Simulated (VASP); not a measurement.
Crystal: LaRu2.

```
La Ru
1.0
     0.00000    3.85500    3.85500
     3.85500    0.00000    3.85500
     3.85500    3.85500    0.00000
La Ru
2 4
Direct
  0.75000 0.75000 0.75000
  0.50000 0.50000 0.50000
  0.12500 0.62500 0.12500
  0.12500 0.12500 0.62500
  0.62500 0.12500 0.12500
  0.12500 0.12500 0.12500
```

| Quantity | Value |
| --- | --- |
| Program | VASP 6.6.1 |
| Task | relaxation of cell and atoms |
| Functional | PBE |
| Dispersion | D3 |
| Potentials or basis | VASP PAW PBE potentials, release 64 (La, Ru_pv) |
| Cutoff | 600 eV |
| k mesh | 6 × 6 × 6 |
| Occupations | fermi-dirac, width 0.05 eV |
| Spin | no spin polarisation |

At the start: pressure -5.3 GPa; volume 19.10 Å³/atom.

Question: Where does the relaxation end?

Answer: Over 4 steps the energy falls by 12.5 meV/atom and the volume is 18.37 Å³/atom (-3.8 %); space group Fd-3m (No. 227, to 0.05 Å).

The path:
```tsv
step	energy change (eV)	largest force (eV/Å)	pressure (GPa)	volume (Å³)
1	0.0000	0.0000	-5.34	114.58
2	0.0901	0.0000	9.41	104.34
3	-0.0748	0.0000	-0.08	110.31
4	-0.0748	0.0000	0.04	110.22
```

Final structure:
```yaml
crystal:
  lattice:
    - [0.00000, 3.80551, 3.80551]
    - [3.80551, 0.00000, 3.80551]
    - [3.80551, 3.80551, 0.00000]
  atoms:
    - { symbol: La, position: [0.75000, 0.75000, 0.75000] }
    - { symbol: La, position: [0.50000, 0.50000, 0.50000] }
    - { symbol: Ru, position: [0.12500, 0.62500, 0.12500] }
    - { symbol: Ru, position: [0.12500, 0.12500, 0.62500] }
    - { symbol: Ru, position: [0.62500, 0.12500, 0.12500] }
    - { symbol: Ru, position: [0.12500, 0.12500, 0.12500] }
```

Caveat: pairwise dispersion overbinds metals, which lowers pressure and volume.

Cost: the PBE+D3 cell relaxation behind this (6 atoms in its input) needed 6.7 min of wall time on one MPI rank of AMD EPYC 9R45 (Zen 5). Launch command: `mpirun -np 1 vasp_std > vasp.out`. The host was shared with other jobs.
